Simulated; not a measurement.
Strain response of K2Se

These are results of an electronic-structure code, DFT PBEsol, scalar-relativistic, plane waves, PAW, not measurements. (420 eV cutoff, 6×6×4 k-mesh, Gaussian smearing of 0.02 eV, no spin polarisation)

The relaxed crystal:

```yaml
crystal:
  lattice:
    - [3.80485, 3.80485, 0.00000]
    - [-3.80485, 3.80485, 0.00000]
    - [0.00000, 0.00000, 7.60969]
  atoms:
    - { symbol: K, position: [0.00000, 0.50000, 0.75000] }
    - { symbol: K, position: [0.50000, 0.00000, 0.75000] }
    - { symbol: K, position: [0.50000, 0.00000, 0.25000] }
    - { symbol: K, position: [0.00000, 0.50000, 0.25000] }
    - { symbol: Se, position: [0.00000, 0.00000, 0.00000] }
    - { symbol: Se, position: [0.50000, 0.50000, 0.50000] }
```

Deformation: biaxial strain in the a-b plane, with the length and tilt of c and the atoms relaxed, all within the symmetry that the strain leaves. Energies are extrapolated to zero smearing. Gaps are Kohn–Sham gaps over the whole zone.

| strain (%) | ΔE (meV/atom) | a (Å) | b (Å) | c (Å) | gap (eV) |
| --- | --- | --- | --- | --- | --- |
| -3.0 | 7.3 | 5.219 | 5.219 | 7.779 | 2.13 |
| -2.0 | 3.2 | 5.273 | 5.273 | 7.722 | 2.13 |
| -1.0 | 0.8 | 5.327 | 5.327 | 7.666 | 2.12 |
| +0.0 | 0.0 | 5.381 | 5.381 | 7.610 | 2.11 |
| +1.0 | 0.7 | 5.435 | 5.435 | 7.564 | 2.07 |
| +2.0 | 3.0 | 5.488 | 5.488 | 7.511 | 2.03 |
| +3.0 | 6.7 | 5.542 | 5.542 | 7.464 | 1.99 |

(1) What stiffness (1/V) d²E/dε² at zero strain does a cubic fit over all points give?

(2) How does the free axis c answer a small strain?

(3) How fast does the gap move with strain on either side?

## Answers

(1) A cubic fit gives (1/V) d²E/dε² = 68 GPa at zero strain (twice the biaxial modulus).

(2) Between the innermost points its strain is -0.67 times the applied one.

(3) -8 meV per percent on the compressed side and -41 meV per percent on the stretched side.

Run times: 14 of the runs behind this (inputs of 6 atoms) took 15 to 61 s of wall time each (median 48 s), on one thread (processor not recorded). For example: PBEsol single point, 15 s; PBEsol cell relaxation (6 runs), 34 to 61 s each. Launch command: `dft run input.yaml --threads 1 --pin off --max-ram 1331MiB --backend cpu --events-out ev --progress --plain --runs-dir out`. This isn't a like-for-like benchmark. The program was a development build.
